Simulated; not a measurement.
# Nb3Rh from LDA upwards

The starting cell is an entry of the Crystallography Open Database (1956):

```
CELL_PARAMETERS angstrom
5.11500 0.00000 0.00000
0.00000 5.11500 0.00000
0.00000 0.00000 5.11500
ATOMIC_POSITIONS crystal
Nb 0.25000 0.00000 0.50000
Nb 0.50000 0.75000 0.00000
Nb 0.75000 0.00000 0.50000
Nb 0.50000 0.25000 0.00000
Nb 0.00000 0.50000 0.75000
Nb 0.00000 0.50000 0.25000
Rh 0.00000 0.00000 0.00000
Rh 0.50000 0.50000 0.50000
```

Atoms and cell were relaxed at zero pressure with plane-wave PAW DFT (one set of PAW datasets, made under PBE, for all functionals; 420 eV; 6×6×6 Γ-centred mesh, fermi-dirac occupations of width 0.100 eV; no spin polarisation, no spin-orbit coupling, no dispersion correction), keeping the symmetry (Pm-3n, No. 223).

**Question.** How do the functionals compare with each other and with the entry?

**Answer.** The relaxed conventional cells:

| functional | a (Å) | volume (Å³/atom) | formation energy (eV/atom) |
| --- | --- | --- | --- |
| LDA | 5.074 | 16.33 | -0.275 |
| PBEsol | 5.108 | 16.66 | -0.282 |
| PBE | 5.164 | 17.22 | -0.285 |
| the entry | 5.115 | 16.73 | – |

LDA gives the smallest volume and PBE the largest, 5.4 % more, the usual order, since LDA overbinds and PBE's gradient terms loosen the lattice. Against the entry's volume: LDA -2.4 %, PBEsol -0.4 %, PBE +2.9 %. No verdict is drawn from this: the entry is old or was flagged in a check, so the entry may be off as well as the functionals. The formation energies span 0.01 eV an atom, lowest under PBE.

Caveats: each relaxation keeps the start's symmetry, so a distorted cell may lie lower; computed cells are at 0 K with fixed nuclei, while the entry holds thermal expansion, often some tenths of a per cent in volume and more in soft crystals; formation energies are at zero smearing against the elements' usual phases under the same functional, gases as free molecules, uncorrected.

Run times: 4 timed runs behind this (inputs of 8 atoms) took 8.3 to 18 s of wall time each, on 2 threads of AMD EPYC 9R45 (Zen 5). Launch command: `dft run input.yaml --threads 2 --pin off --max-ram 5632MiB --backend cpu --events-out ev --progress --plain --runs-dir out`. The hosts were shared, and the program was a development build.
